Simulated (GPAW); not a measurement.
Runs of GPAW 26.7.0 on SnO2 (Cassiterite). It takes space group P4_2/mnm (No. 136, tetragonal). The conventional cell has a = 4.738 Å, b = 4.738 Å, c = 3.187 Å, α = 90.00°, β = 90.00°, γ = 90.00°. Sn (site symmetry mmm) is surrounded by 6 O at 2.05 to 2.06 Å. O (site symmetry m2m) has 3 Sn at 2.05 to 2.06 Å as nearest neighbours. 

```tsv
task	level	potentials or basis	cell	k mesh	ranks	optimizer	fmax	max steps	target pressure	mesh quality	gap on the mesh (eV)	pressure (GPa)	V0 of scaled cells (Å³/atom)	B0 (GPa)	largest force (eV/Å)
equation of state	C09-vdW	GPAW PAW data sets (gpaw-data 1.2.1), pw	as given	4 × 4 × 5	-	-	-	-	-	coarse	-	-	(b)	198	-
equation of state	PBEsol	PAW data sets generated in the run's folder for this functional, pw	as given	6 × 6 × 8	4	-	-	-	-	not flagged	-	-	12.11	202	-
relaxation of cell and atoms	BP86+D3	PAW data sets generated in the run's folder for this functional, pw	relaxed to 20 GPa	4 × 4 × 5	-	LBFGS	0.02 eV/Å	40	20 GPa	coarse	(a)	20.3	-	-	0.02
relaxation of cell and atoms	OLYP+D4	PAW data sets generated in the run's folder for this functional, pw	relaxed to 2 GPa	4 × 4 × 5	-	FIRE	0.02 eV/Å	60	2 GPa	coarse	1.61	1.9	-	-	0.01
relaxation of cell and atoms	BLYP+D3(BJ)	PAW data sets generated in the run's folder for this functional, pw	relaxed	4 × 4 × 5	-	LBFGS	0.05 eV/Å	60	-	coarse	0.91	-0.2	-	-	0.03
```

Alike in all rows: no spin polarisation; cutoff (eV) 800; smearing fermi-dirac 0.05 eV.

Task: Fill in the values left out.

Result: (a) 1.98; (b) 12.22.

Caveats: some runs use coarse meshes; the real-space grid changes only in steps as the cell moves (some runs); spin-orbit coupling is left out, which moves the levels of the heavy elements (some runs); the cell was scaled at fixed shape and fractional positions, which overstates the stiffness of a crystal with free parameters, most of all of layers and chains (some runs); the PAW data sets were made with another functional, which shifts forces and pressure a little (some runs).

A k mesh can miss the band edges, and the runs leave out spin-orbit coupling on Sn.

Runs at the PBE level aren't shown here.

Wall time of the runs with 6 atoms in the input: BLYP+D3(BJ) cell relaxation, 4.7 min on one thread; C09-vdW equation of state, 4.8 min on one thread; PBEsol equation of state, 5.2 min on 4 MPI ranks; BP86+D3 cell relaxation, 7.3 min on one thread; OLYP+D4 cell relaxation, 16 min on one thread. They ran on various Arm Neoverse and Intel Xeon processors. This isn't a like-for-like benchmark. The hosts were shared with other jobs.
